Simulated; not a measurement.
Convergence of Ta₂C with the smearing width on a coarse mesh

Theory: DFT PBE, scalar-relativistic, plane waves, PAW.

```
Ta C
1.0
     3.10590    0.00000    0.00000
    -1.55295    2.68979    0.00000
     0.00000    0.00000    4.94640
Ta C
2 1
Direct
  0.33333 0.66667 0.25201
  0.66667 0.33333 0.74799
  0.00000 0.00000 0.00000
```

```
plane-wave cutoff : 420 eV
Γ-centred k-mesh  : 8×8×4
spin treatment    : unpolarised
```

The atoms are held and the smearing width on a coarse mesh is swept. Energies are extrapolated to zero smearing and count from the reference run, 15×15×8 Γ-centred mesh, Gaussian smearing 0.1 eV. The cell isn't necessarily relaxed at this level. Spin–orbit coupling is left out. Pressure is positive in compression.

```tsv
rule, width (eV)	ΔE (meV/atom)	ΔF, free energy (meV/atom)	P (GPa)	largest change of a force component (eV/Å)
Gaussian 0.01	4.22	4.69	4.07	0.047
Gaussian 0.05	4.07	4.21	4.09	0.005
Gaussian 0.1	3.79	3.35	4.10	0.004
Gaussian 0.2	3.16	1.14	4.11	0.003
Gaussian 0.4	4.50	-7.14	4.14	0.014
```

Run times: 5 timed runs behind this (PBE single point; inputs of 3 atoms) needed 0.8 to 0.85 s of wall time each (median 0.81 s), on 2 threads (processor not recorded). The program was a development build.
